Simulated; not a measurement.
Input file:

```yaml
crystal:
  lattice:
    - [3.6945311673, -2.1356785744, 0.0007424737]
    - [3.6945311673, 2.1356785744, 0.0007424737]
    - [-0.0024071112, 0.0, 5.2397947015]
  atoms:
    - { symbol: Te, position: [0.6767034575, 0.6767034575, 0.2890603291] }
    - { symbol: Te, position: [0.3232965425, 0.3232965425, 0.7109396709] }
    - { symbol: Au, position: [0.0, 0.0, 0.0] }
basis:
  ecutwfc: 420
kpoints:
  mp_grid: { grid: [12, 12, 8] }
hamiltonian:
  xc: pbe
scf:
  occupations: { method: gaussian, width: 0.1 }
output:
  forces: true
  stress: true
  eigenvalues: true
relax:
  adjacent_minimum: "off"
  f_tol: 0.01
  max_steps: 30
  cell: { stress_tol: 0.1, fix: [volume] }
```

Launched with
```bash
dft run input.yaml --threads 1 --pin off --max-ram 2560MiB --backend cpu --events-out ev --progress --plain --runs-dir out
```

Computed with an electronic-structure code, DFT PBE, scalar-relativistic, plane waves, PAW.

From the run's log, abridged (iterations and final results):

```
SCF iter   1: F=—  HF=-27109.444288 eV  |F-HF|=—  |Δ(HF+E_count)|=         —  Δρ=1.25e-3  dr2=1.05e-3  ethr=1.77e-3  ⟨swp⟩=6.6  Hψ=42469  notcnv=0
SCF iter   2: F=—  HF=-27109.445122 eV  |F-HF|=—  |Δ(HF+E_count)|=   8.34e-4  Δρ=4.90e-4  dr2=1.93e-4  ethr=2.06e-6  ⟨swp⟩=3.0  Hψ=21492  notcnv=0
SCF iter   3: F=—  HF=-27109.445102 eV  |F-HF|=—  |Δ(HF+E_count)|=   2.06e-5  Δρ=2.20e-4  dr2=4.59e-5  ethr=3.79e-7  ⟨swp⟩=2.0  Hψ=17462  notcnv=0
SCF iter   4: F=—  HF=-27109.445103 eV  |F-HF|=—  |Δ(HF+E_count)|=   1.56e-6  Δρ=4.81e-5  dr2=2.20e-6  ethr=8.99e-8  ⟨swp⟩=2.0  Hψ=16473  notcnv=0
SCF iter   5: F=—  HF=-27109.445103 eV  |F-HF|=—  |Δ(HF+E_count)|=   2.42e-7  Δρ=1.30e-5  dr2=1.33e-7  ethr=4.31e-9  ⟨swp⟩=2.0  Hψ=16512  notcnv=0
SCF iter   6: F=-27109.445103 eV  HF=-27109.445103 eV  |F-HF|=9.71e-10  |Δ(HF+E_count)|=   7.90e-9  Δρ=3.01e-6  dr2=7.42e-9  ethr=1.96e-10  ⟨swp⟩=8.8  Hψ=44872  notcnv=0
SCF 1 converged in 6 iterations: F = -27109.445103 eV  dr2 = 7.42e-9
relax step   1: F+E_penalty+E_count = -27109.44510316 eV  Δ(F+E_penalty+E_count) = +0.000e0 eV  max|allowed force component| = 7.965e-2 eV/Å  Δτ_max = 0.0000 Å  P = -1.948 GPa  Ω = 82.687 Å³  fix = [volume]  reactions: volume -1.948 GPa (6 SCF iters, dr2 threshold 1.00e-7 eV, accepted)
Initial density: handed on by an earlier stage of this run
Initial wavefunctions: those handed on with the density
SCF iter   1: F=—  HF=-27109.446657 eV  |F-HF|=—  |Δ(HF+E_count)|=         —  Δρ=1.17e-3  dr2=9.27e-4  ethr=1.59e-6  ⟨swp⟩=2.9  Hψ=51200  notcnv=0
SCF iter   2: F=—  HF=-27109.446592 eV  |F-HF|=—  |Δ(HF+E_count)|=   6.52e-5  Δρ=5.57e-4  dr2=2.59e-4  ethr=1.59e-6  ⟨swp⟩=2.0  Hψ=17685  notcnv=0
SCF iter   3: F=—  HF=-27109.446516 eV  |F-HF|=—  |Δ(HF+E_count)|=   7.66e-5  Δρ=1.92e-4  dr2=3.82e-5  ethr=5.07e-7  ⟨swp⟩=2.0  Hψ=16895  notcnv=0
SCF iter   4: F=—  HF=-27109.446506 eV  |F-HF|=—  |Δ(HF+E_count)|=   1.00e-5  Δρ=4.44e-5  dr2=1.61e-6  ethr=7.50e-8  ⟨swp⟩=2.0  Hψ=16802  notcnv=0
SCF iter   5: F=-27109.446506 eV  HF=-27109.446506 eV  |F-HF|=2.81e-9  |Δ(HF+E_count)|=   1.70e-8  Δρ=9.14e-6  dr2=6.40e-8  ethr=5.88e-10  ⟨swp⟩=7.2  Hψ=44387  notcnv=0
SCF 2 converged in 5 iterations: F = -27109.446506 eV  dr2 = 6.40e-8
relax step   2: F+E_penalty+E_count = -27109.44650561 eV  Δ(F+E_penalty+E_count) = -1.402e-3 eV  max|allowed force component| = 6.547e-2 eV/Å  Δτ_max = 0.0260 Å  P = -1.611 GPa  Ω = 82.687 Å³  energy of the carried Pulay correction = +5.929e-18 eV  fix = [volume]  reactions: volume -1.611 GPa (5 SCF iters, dr2 threshold 3.00e-7 eV, accepted)
Basis set: ecut = 420 eV, 1605 PW (Γ), exchange–correlation on 60×60×72 points (8 copies of the dense FFT grid, shifted against one another)
SCF iter   1: F=—  HF=-27109.447514 eV  |F-HF|=—  |Δ(HF+E_count)|=         —  Δρ=4.19e-4  dr2=1.21e-4  ethr=2.50e-7  ⟨swp⟩=3.0  Hψ=51110  notcnv=0
SCF iter   2: F=—  HF=-27109.447514 eV  |F-HF|=—  |Δ(HF+E_count)|=   5.06e-8  Δρ=2.13e-4  dr2=3.95e-5  ethr=2.37e-7  ⟨swp⟩=2.0  Hψ=17319  notcnv=0
SCF iter   3: F=—  HF=-27109.447503 eV  |F-HF|=—  |Δ(HF+E_count)|=   1.15e-5  Δρ=6.57e-5  dr2=4.22e-6  ethr=7.75e-8  ⟨swp⟩=2.0  Hψ=16824  notcnv=0
SCF iter   4: F=-27109.447501 eV  HF=-27109.447501 eV  |F-HF|=4.80e-8  |Δ(HF+E_count)|=   1.12e-6  Δρ=1.34e-5  dr2=1.29e-7  ethr=5.25e-10  ⟨swp⟩=5.1  Hψ=48402  notcnv=0
SCF 3 converged in 4 iterations: F = -27109.447501 eV  dr2 = 1.29e-7
relax step   3: F+E_penalty+E_count = -27109.44750138 eV  Δ(F+E_penalty+E_count) = -9.958e-4 eV  max|allowed force component| = 3.525e-2 eV/Å  Δτ_max = 0.0080 Å  P = -1.656 GPa  Ω = 82.687 Å³  energy of the carried Pulay correction = +5.929e-18 eV  fix = [volume]  reactions: volume -1.656 GPa (4 SCF iters, dr2 threshold 2.68e-7 eV, accepted)
Basis set: ecut = 420 eV, 1603 PW (Γ), exchange–correlation on 60×60×72 points (8 copies of the dense FFT grid, shifted against one another)
SCF iter   1: F=—  HF=-27109.448893 eV  |F-HF|=—  |Δ(HF+E_count)|=         —  Δρ=9.93e-4  dr2=4.92e-4  ethr=1.08e-6  ⟨swp⟩=3.0  Hψ=52543  notcnv=0
SCF iter   2: F=—  HF=-27109.448902 eV  |F-HF|=—  |Δ(HF+E_count)|=   8.61e-6  Δρ=3.65e-4  dr2=9.73e-5  ethr=9.65e-7  ⟨swp⟩=2.0  Hψ=17290  notcnv=0
SCF iter   3: F=—  HF=-27109.448891 eV  |F-HF|=—  |Δ(HF+E_count)|=   1.10e-5  Δρ=1.63e-4  dr2=2.60e-5  ethr=1.91e-7  ⟨swp⟩=2.0  Hψ=17782  notcnv=0
SCF iter   4: F=—  HF=-27109.448877 eV  |F-HF|=—  |Δ(HF+E_count)|=   1.36e-5  Δρ=4.84e-5  dr2=1.64e-6  ethr=5.09e-8  ⟨swp⟩=2.0  Hψ=16798  notcnv=0
SCF iter   5: F=-27109.448877 eV  HF=-27109.448877 eV  |F-HF|=2.97e-8  |Δ(HF+E_count)|=   3.42e-7  Δρ=1.01e-5  dr2=7.53e-8  ethr=1.52e-10  ⟨swp⟩=4.9  Hψ=51473  notcnv=0
SCF 4 converged in 5 iterations: F = -27109.448877 eV  dr2 = 7.53e-8
relax step   4: F+E_penalty+E_count = -27109.44887705 eV  Δ(F+E_penalty+E_count) = -1.376e-3 eV  max|allowed force component| = 3.444e-2 eV/Å  Δτ_max = 0.0193 Å  P = -1.557 GPa  Ω = 82.687 Å³  energy of the carried Pulay correction = +5.929e-18 eV  fix = [volume]  reactions: volume -1.557 GPa (5 SCF iters, dr2 threshold 7.77e-8 eV, accepted)
SCF iter   1: F=—  HF=-27109.450534 eV  |F-HF|=—  |Δ(HF+E_count)|=         —  Δρ=2.52e-3  dr2=3.21e-3  ethr=6.52e-6  ⟨swp⟩=2.7  Hψ=53330  notcnv=0
SCF iter   2: F=—  HF=-27109.450567 eV  |F-HF|=—  |Δ(HF+E_count)|=   3.31e-5  Δρ=8.80e-4  dr2=5.48e-4  ethr=6.30e-6  ⟨swp⟩=2.0  Hψ=16809  notcnv=0
SCF iter   3: F=—  HF=-27109.450455 eV  |F-HF|=—  |Δ(HF+E_count)|=   1.13e-4  Δρ=4.14e-4  dr2=1.58e-4  ethr=1.07e-6  ⟨swp⟩=2.0  Hψ=17779  notcnv=0
SCF iter   4: F=—  HF=-27109.450405 eV  |F-HF|=—  |Δ(HF+E_count)|=   4.95e-5  Δρ=1.28e-4  dr2=1.18e-5  ethr=3.10e-7  ⟨swp⟩=2.0  Hψ=16786  notcnv=0
SCF iter   5: F=—  HF=-27109.450424 eV  |F-HF|=—  |Δ(HF+E_count)|=   1.86e-5  Δρ=2.81e-5  dr2=6.49e-7  ethr=2.31e-8  ⟨swp⟩=2.7  Hψ=17127  notcnv=0
SCF iter   6: F=-27109.450424 eV  HF=-27109.450424 eV  |F-HF|=8.01e-9  |Δ(HF+E_count)|=   9.40e-8  Δρ=5.43e-6  dr2=2.60e-8  ethr=1.45e-10  ⟨swp⟩=4.5  Hψ=50086  notcnv=0
SCF 5 converged in 6 iterations: F = -27109.450424 eV  dr2 = 2.60e-8
relax step   5: F+E_penalty+E_count = -27109.45042385 eV  Δ(F+E_penalty+E_count) = -1.547e-3 eV  max|allowed force component| = 2.107e-2 eV/Å  Δτ_max = 0.0541 Å  P = -1.004 GPa  Ω = 82.687 Å³  energy of the carried Pulay correction = +1.779e-17 eV  fix = [volume]  reactions: volume -1.004 GPa (6 SCF iters, dr2 threshold 7.41e-8 eV, accepted)
SCF iter   1: F=—  HF=-27109.451158 eV  |F-HF|=—  |Δ(HF+E_count)|=         —  Δρ=6.42e-4  dr2=2.84e-4  ethr=4.93e-7  ⟨swp⟩=2.0  Hψ=58469  notcnv=0
SCF iter   2: F=—  HF=-27109.451154 eV  |F-HF|=—  |Δ(HF+E_count)|=   3.80e-6  Δρ=3.17e-4  dr2=9.46e-5  ethr=4.93e-7  ⟨swp⟩=2.0  Hψ=16832  notcnv=0
SCF iter   3: F=—  HF=-27109.451126 eV  |F-HF|=—  |Δ(HF+E_count)|=   2.80e-5  Δρ=9.50e-5  dr2=8.67e-6  ethr=1.85e-7  ⟨swp⟩=2.0  Hψ=16822  notcnv=0
SCF iter   4: F=-27109.451124 eV  HF=-27109.451124 eV  |F-HF|=4.53e-8  |Δ(HF+E_count)|=   2.41e-6  Δρ=1.81e-5  dr2=2.73e-7  ethr=5.88e-10  ⟨swp⟩=5.1  Hψ=48512  notcnv=0
SCF 6 converged in 4 iterations: F = -27109.451124 eV  dr2 = 2.73e-7
relax step   6: F+E_penalty+E_count = -27109.45112366 eV  Δ(F+E_penalty+E_count) = -6.998e-4 eV  max|allowed force component| = 2.126e-2 eV/Å  Δτ_max = 0.0125 Å  P = -0.933 GPa  Ω = 82.687 Å³  energy of the carried Pulay correction = +1.186e-17 eV  fix = [volume]  reactions: volume -0.933 GPa (4 SCF iters, dr2 threshold 3.00e-7 eV, accepted)
SCF iter   1: F=—  HF=-27109.451803 eV  |F-HF|=—  |Δ(HF+E_count)|=         —  Δρ=3.83e-4  dr2=8.98e-5  ethr=1.95e-7  ⟨swp⟩=2.7  Hψ=57107  notcnv=0
SCF iter   2: F=—  HF=-27109.451809 eV  |F-HF|=—  |Δ(HF+E_count)|=   6.53e-6  Δρ=1.55e-4  dr2=1.94e-5  ethr=1.76e-7  ⟨swp⟩=2.0  Hψ=16813  notcnv=0
SCF iter   3: F=—  HF=-27109.451803 eV  |F-HF|=—  |Δ(HF+E_count)|=   5.99e-6  Δρ=5.22e-5  dr2=2.36e-6  ethr=3.80e-8  ⟨swp⟩=2.0  Hψ=16824  notcnv=0
SCF iter   4: F=-27109.451802 eV  HF=-27109.451802 eV  |F-HF|=1.10e-9  |Δ(HF+E_count)|=   7.68e-7  Δρ=8.23e-6  dr2=4.62e-8  ethr=4.20e-10  ⟨swp⟩=4.6  Hψ=47724  notcnv=0
SCF 7 converged in 4 iterations: F = -27109.451802 eV  dr2 = 4.62e-8
relax step   7: F+E_penalty+E_count = -27109.45180240 eV  Δ(F+E_penalty+E_count) = -6.787e-4 eV  max|allowed force component| = 5.138e-3 eV/Å  Δτ_max = 0.0078 Å  P = -0.967 GPa  Ω = 82.687 Å³  energy of the carried Pulay correction = +1.186e-17 eV  fix = [volume]  reactions: volume -0.967 GPa (4 SCF iters, dr2 threshold 2.14e-7 eV, accepted)
Initial wavefunctions: pseudopotential atomic-orbital guess (no wavefunctions were taken with the density)
SCF iter   1: F=—  HF=-27109.451523 eV  |F-HF|=—  |Δ(HF+E_count)|=         —  Δρ=1.50e-4  dr2=4.31e-7  ethr=1.15e-7  ⟨swp⟩=4.0  Hψ=68483  notcnv=0
SCF iter   2: F=—  HF=-27109.451798 eV  |F-HF|=—  |Δ(HF+E_count)|=   2.75e-4  Δρ=4.30e-6  dr2=1.35e-8  ethr=8.45e-10  ⟨swp⟩=2.0  Hψ=17249  notcnv=0
SCF iter   3: F=—  HF=-27109.451798 eV  |F-HF|=—  |Δ(HF+E_count)|=  9.02e-10  Δρ=3.16e-6  dr2=8.85e-9  ethr=2.66e-11  ⟨swp⟩=2.2  Hψ=17466  notcnv=0
SCF iter   4: F=—  HF=-27109.451798 eV  |F-HF|=—  |Δ(HF+E_count)|=   3.19e-9  Δρ=1.05e-6  dr2=8.54e-10  ethr=1.74e-11  ⟨swp⟩=2.0  Hψ=16403  notcnv=0
SCF iter   5: F=-27109.451798 eV  HF=-27109.451798 eV  |F-HF|=2.55e-11  |Δ(HF+E_count)|=  1.42e-10  Δρ=2.93e-7  dr2=7.01e-11  ethr=1.00e-12  ⟨swp⟩=6.4  Hψ=41241  notcnv=0
SCF 8 converged in 5 iterations: F = -27109.451798 eV  dr2 = 7.01e-11
SCF converged after 5 iterations
Free energy (F): -27109.451798 eV
Harris-Foulkes:  -27109.451798 eV  (|F-HF|=2.55e-11)
Internal energy: -27109.444448 eV  (E = F + TS)
E sigma→0 (E₀):  -27109.448123 eV
Entropy (-TS):   -0.007350 eV (-2.450 meV/atom)
Fermi energy:    11.586277 eV
--- Per-component energies (eV) ---
  E_band       = -827.662422
  E_kinetic    = 963.448742
  E_local      = -4800.581903  (includes V_loc(G=0)·N_el)
  E_nonlocal   = -547.862043
  E_hartree    = 2580.132537
  E_xc         = -475.893671
  E_vxc        = -482.539675  (∫ρ·V_xc dr)
  E_paw        = -19030.524177  (= ΣΔE_a)
  E_vpaw       = -1120.393838  (= ΣTr[D̂ρ^β])
  E_aug_tail   = 0.001193  (compensation charges beyond the density's cutoff)
  E_ewald      = -5798.165127
  E_smearing   = -0.007350  (= −TS)
--- Forces (eV/Å), atoms counted from 1 ---
  atom   1  Te     0.00122098     0.00000000     0.00513439
  atom   2  Te    -0.00122098     0.00000000    -0.00513439
  atom   3  Au     0.00000000     0.00000000     0.00000000
--- Stress (GPa, compression-positive) ---
       -0.948362       0.000000      -0.013897
        0.000000      -1.015910       0.000000
       -0.013897       0.000000      -0.938808
  P = ⅓ Tr σ = -0.9677 GPa (-9.677 kbar)
--- Band table (eV; the first three rows and the last of 320) ---
  k-point 0: bands = ["-94.2427", "-45.7844", "-45.6228", "-45.6123", "-25.7627", "-25.7516", "-25.7375", "-25.7214", "-25.7189", "-25.7182", "-25.7058", "-25.7051", "-25.7021", "-25.6919", "-1.5723", "1.5252", "5.4954", "6.1274", "6.2842", "7.2915", "7.3197", "8.0831", "10.4912", "10.6986", "11.7178", "11.7333", "12.5155", "14.0809", "14.8148", "16.7614", "18.2206"]
  k-point 1: bands = ["-94.2427", "-45.7844", "-45.6228", "-45.6123", "-25.7623", "-25.7515", "-25.7376", "-25.7214", "-25.7196", "-25.7184", "-25.7058", "-25.7048", "-25.7018", "-25.6920", "-1.5016", "1.3049", "5.7272", "6.1432", "6.3065", "7.2909", "7.3147", "8.1273", "10.4473", "10.5157", "11.7251", "11.9350", "12.2720", "14.1178", "15.1334", "16.6909", "17.9025"]
  k-point 2: bands = ["-94.2427", "-45.7844", "-45.6228", "-45.6123", "-25.7611", "-25.7513", "-25.7377", "-25.7214", "-25.7212", "-25.7191", "-25.7057", "-25.7041", "-25.7014", "-25.6922", "-1.2940", "0.7935", "6.0580", "6.3586", "6.3626", "7.2941", "7.3031", "8.2937", "10.1962", "10.3509", "11.2110", "12.2535", "12.3058", "14.4465", "15.6426", "16.5498", "17.2178"]
  k-point 319: bands = ["-94.2427", "-45.7850", "-45.6230", "-45.6125", "-25.7594", "-25.7502", "-25.7387", "-25.7228", "-25.7222", "-25.7150", "-25.7033", "-25.7032", "-25.7012", "-25.6956", "-0.2086", "0.7439", "5.6267", "6.5540", "6.5956", "6.6858", "7.3845", "7.4242", "7.6557", "10.0576", "10.3669", "10.4823", "11.4580", "15.7159", "16.7936", "18.4466", "19.4819"]
--- Relaxed structure (7 steps of the walk, 7 accepted, 1 SCFs on fresh bases) ---
  F+E_penalty+E_count = -27109.45179822 eV   max|allowed force component| = 5.134e-3 eV/Å   (the final SCF, on the basis selected at the relaxed cell)
  cell:  # Å, volume = 82.6874 Å³
    - [3.70590635, -2.13819266, 0.01147062]
    - [3.70590635, 2.13819266, 0.01147062]
    - [0.01280520, 0.0, 5.21760934]
  atoms:
    - { symbol: Te, position: [0.68935825, 0.68935825, 0.28878189] }
    - { symbol: Te, position: [0.31064174, 0.31064174, 0.71121810] }
    - { symbol: Au, position: [0.0, 0.0, 0.0] }
```

The relaxation met its thresholds.

Time: 5.6 min on 1 thread of Arm Neoverse V1, with other jobs on the host, peak memory 0.81 GiB.

Spin–orbit coupling is left out, which can shift energies with elements as heavy as these.